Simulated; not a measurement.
Bi:

```xyz
2
Lattice="2.2675 1.3091 3.9380 -2.2675 1.3091 3.9380 0.0000 -2.6183 3.9380" Properties=species:S:1:pos:R:3 pbc="T T T"
Bi    0.0000    0.0000    9.0495
Bi    0.0000    0.0000    2.7645
```

Base run:

- Program: an electronic-structure code
- Functional: LDA
- Potentials or basis: all-electron LAPW, scalar-relativistic
- Cutoff: 214 eV
- Density cutoff: 858 eV
- Basis error allowed: 0.001 eV/atom
- k mesh: 7 × 7 × 7
- Occupations: fermi-dirac, width 0.05 eV
- Spin: no spin polarisation

Its results: pressure -1.6 GPa; largest force 0.048 eV/Å.

Problem. The run is repeated on the same cell with these changes: functional from LDA to r2SCAN. What comes out?

Solution. Pressure 1.2 GPa; largest force 0.021 eV/Å.

Not every run made on this cell is shown here.

Timing: of two timed runs behind this (inputs of 2 atoms), the shorter needed 51 s of wall time and the longer 57 s, on one thread of Intel Xeon at 2.5 GHz (Skylake/Cascade Lake). The hosts were shared with other jobs. The program was a development build.
